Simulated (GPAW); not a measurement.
Runs of GPAW 26.7.0 on BaFeO3. It takes space group Pm-3m (No. 221, cubic). The conventional cell has a = 4.020 Å, b = 4.020 Å, c = 4.020 Å, α = 90.00°, β = 90.00°, γ = 90.00°. Ba (site symmetry m-3m) has 12 O at 2.84 Å as nearest neighbours. Fe (site symmetry m-3m) is surrounded by 6 O at 2.01 Å. O (site symmetry 4/mmm) is surrounded by 2 Fe at 2.01 Å. 

```tsv
task	level	U	cell	k mesh	ranks	band path	band points	pressure (GPa)	moment (μB)
single point	PBEsol	-	atoms moved at random, drawn with an rms of 0.05 Å	7 × 7 × 7	4	-	-	-9.6	3.86
band structure	PBEsol+U	Fe d U = 1 eV	as given	6 × 6 × 6	-	GXMGRX,MR	60	-9.0	4.05
band structure	PBEsol+U	Fe d U = 8 eV	as given	6 × 6 × 6	-	GXMGRX,MR	60	(b)	4.16
band structure	PBEsol	-	as given	6 × 6 × 6	-	GXMGRX,MR	60	-10.5	3.84
band structure	PBEsol+U	Fe d U = 4 eV	as given	6 × 6 × 6	-	GXMGRX,MR	60	-5.4	(d)
band structure	PBEsol+U	Fe d U = 3 eV	as given	6 × 6 × 6	-	GXMGRX,MR	60	-6.8	4.14
band structure	PBEsol+U	Fe d U = 6 eV	as given	6 × 6 × 6	-	GXMGRX,MR	60	-2.9	4.30
band structure	PBEsol+U	Fe d U = 2 eV	as given	6 × 6 × 6	-	GXMGRX,MR	60	(a)	(c)
```

Alike in all rows: potentials or basis PAW data sets generated in the run's folder for this functional, pw; spin collinear, ferromagnetic start; cutoff (eV) 800; smearing fermi-dirac 0.05 eV.

**Question.** Fill in the values left out.

**Answer.** (a) -8.1; (b) -1.2; (c) 4.08; (d) 4.23.

Caveats: a cell with one magnetic atom can't hold antiferromagnetic order, which such compounds often take.

Wall time of the runs with 5 atoms in the input: PBEsol+U band structure (6 runs), 3 to 4.1 min each on one thread of Intel Xeon 6975P-C (Granite Rapids); PBEsol band structure, 3.6 min on one thread of Intel Xeon 6975P-C (Granite Rapids); PBEsol single point, 9.5 min on 4 MPI ranks of Intel Xeon at 2.5 GHz (Skylake/Cascade Lake). Each time covers all that its run computed. The hosts were shared, so the times are rough.
